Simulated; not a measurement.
Cu$_{3}$Au, DFT, LDA, PAW with the program's default frozen-core files, scalar-relativistic, run on 1 thread of Arm Neoverse V2 on a shared host.

The cell comes from COD entry 9013496, which wasn't checked; take it as a given geometry. The listed cell was then made from it by scaling, straining or moving an atom.

Command: `dft run input.yaml --threads 1 --pin off --max-ram 4096MiB --backend cpu --events-out ev --progress --plain --runs-dir out`

```yaml
crystal:
  lattice:
    - [3.74, -0.0374, -0.0374]
    - [-0.0374, 3.74, -0.0374]
    - [-0.0374, -0.0374, 3.74]
  atoms:
    - { symbol: Cu, position: [0.0, 0.5, 0.5] }
    - { symbol: Cu, position: [0.5, 0.0, 0.5] }
    - { symbol: Cu, position: [0.5, 0.5, 0.0] }
    - { symbol: Au, position: [0.0, 0.0, 0.0] }
kpoints:
  mp_grid: { grid: [9, 9, 9] }
scf:
  occupations: { method: fermi_dirac, width: 0.08 }
hamiltonian:
  xc: lda
  pseudopotentials: { kind: paw }
output:
  forces: true
  stress: true
  eigenvalues: true
  efg: { contact_densities: true }
```

How large is the problem that the program sets up?

85 irreducible k-points, 1009 plane waves at Γ, 46 bands.

Estimate the wall time and the peak memory.

13 s of wall time for 8 SCF iterations, with a peak of 0.48 GiB. Times on shared machines scatter by tens of per cent.

And the same cell and mesh by all-electron PAW (datasets made for this crystal), asked for forces, stress, eigenvalues, efg, on the same hardware?

43 s, peak memory 0.91 GiB.
